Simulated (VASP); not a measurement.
Runs of VASP 6.6.1 on NbB2. Symmetry: P6/mmm, No. 191, hexagonal system. The conventional cell has a = 3.086 Å, b = 3.086 Å, c = 3.306 Å, α = 90.00°, β = 90.00°, γ = 120.00°. Around Nb (site symmetry 6/mmm) lie 12 B at 2.43 Å. B (site symmetry -6m2) has 3 B at 1.78 Å as nearest neighbours. 

| task | level | potentials or basis | spin | U | cell | cutoff (eV) | smearing | LDAUTYPE | hund's J | other keys | gap on the mesh (eV) | pressure (GPa) | moment (μB) |
| --- | --- | --- | --- | --- | --- | --- | --- | --- | --- | --- | --- | --- | --- |
| single point | RPBE | VASP PAW PBE potentials, release 64 (Nb_pv, B) | off | - | as given | 500 | gaussian 0.1 eV | - | - | - | none | 13.6 | - |
| relaxation of cell and atoms | revPBE+D3+U | VASP PAW PBE potentials, release 54 (Nb_sv, B) | collinear, ferromagnetic start | Nb d U = 1 eV, J = 0.5 eV | relaxed | 600 | fermi-dirac 0.05 eV | 2 | 0.5 | - | none | 0.0 | 0.00 |
| electric field gradients | PBE+dDsC | VASP PAW PBE potentials, release 64 (Nb_sv, B_h) | collinear, ferromagnetic start | - | volume scaled by 1.04 | 900 | gaussian 0.05 eV | - | - | ALGO = Normal | none | -9.4 | 0.00 |
| single point | LDA | VASP PAW LDA potentials, release 54 (Nb_sv, B) | off | - | as given | 520 | gaussian 0.05 eV | - | - | - | none | (a) | - |

Alike in all rows: k mesh 10 × 10 × 8.

Task: Estimate the missing entries.

Result: (a) -5.0.

Caveats: the PAW data sets were made with another functional, which shifts forces and pressure a little (some runs); pairwise dispersion overbinds metals, which lowers pressure and volume (some runs); the U is typed as a test and isn't derived for this compound (some runs).

A k mesh can miss the band edges, and the runs leave out spin-orbit coupling on Nb.

A gap of «none» marks a metal or a gap under the smearing width.

The runs don't all hold the same shells in valence.

Time and hardware: 4 timed runs behind this (inputs of 3 atoms) took 20 s to 2.9 min of wall time each, on one MPI rank of Intel Xeon Platinum 8488C (Sapphire Rapids). For example: RPBE single point, 20 s; LDA single point, 60 s; revPBE+D3+U cell relaxation, 2.8 min. Launch command of the longest: `mpirun -np 1 vasp_std > vasp.out`. This isn't a like-for-like benchmark. The hosts were shared with other jobs, which can slow a run.
